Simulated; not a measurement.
## NaCuSe: levels along high-symmetry lines

```xyz
6
Lattice="4.1000 0.0000 0.0000 0.0000 4.1000 0.0000 0.0000 0.0000 6.8200" Properties=species:S:1:pos:R:3 pbc="T T T"
Na    2.0500    0.0000    1.0298
Na    0.0000    2.0500    5.7902
Cu    0.0000    0.0000    3.4100
Cu    2.0500    2.0500    3.4100
Se    2.0500    0.0000    4.9309
Se    0.0000    2.0500    1.8891
```

Atom numbers follow the list: Na1, Na2, Cu3, Cu4, Se5, Se6.

The cell is COD entry 7221370, as deposited and not checked against the literature; nothing was relaxed.

Method: DFT, PBE, all-electron LAPW, scalar-relativistic.

Settings: a Γ-centred 8×8×5 k mesh, Fermi–Dirac smearing of 0.05 eV, basis error target 0.5 meV/atom, no spin polarisation.

Points in fractions of the reciprocal vectors of this cell: Γ (0, 0, 0), X (0, 0.5, 0), M (0.5, 0.5, 0), Z (0, 0, 0.5), R (0, 0.5, 0.5), A (0.5, 0.5, 0.5). The path joins them by straight lines in the order Γ–X–M–Γ–Z–R–A–Z–X; legs that retrace an earlier one aren't tabulated. Energies are in eV from the Fermi level.

(1) Is there a gap?

(2) List the levels between -5 and 5 eV at the symmetry points.

Results:

(1) None at this level of theory (metallic, semimetallic, or a small gap that the functional closes).

(2) 
Γ: -4.03, -3.76 (×2), -3.34 (×2), -2.85, -2.13, -2.10, -1.73, -1.59 (×2), -1.40, -0.76, -0.11 (×3), 2.20, 2.56, 4.42, 4.83 (×2)
X: -4.09 (×2), -3.54 (×2), -2.29 (×2), -2.24 (×2), -2.12 (×2), -1.26 (×2), -0.60 (×2), 2.75 (×2), 3.91 (×2), 4.82 (×2)
M: -3.78 (×2), -3.56 (×2), -2.55 (×2), -2.43 (×2), -1.91 (×2), -1.89 (×2), -1.29 (×2), 2.15 (×2), 2.26 (×2)
Z: -4.60, -3.80 (×2), -3.28 (×2), -2.85, -2.09, -2.06, -1.73, -1.56 (×2), -1.52, -1.40, -0.28 (×2), 1.86, 1.98, 2.83, 3.58, 4.35
R: -3.74 (×2), -3.54 (×2), -2.29 (×2), -2.24 (×2), -2.14 (×2), -0.89 (×2), -0.59 (×2), 1.36 (×2), 4.30 (×2)
A: -4.02 (×2), -3.62 (×2), -2.51 (×2), -2.47 (×2), -1.96 (×2), -1.91 (×2), -1.24 (×2), 3.33 (×2), 4.04 (×4)

The run behind this (6 atoms in its input) took 1.7 min of wall time on 2 threads (processor not recorded). The program was a development build.
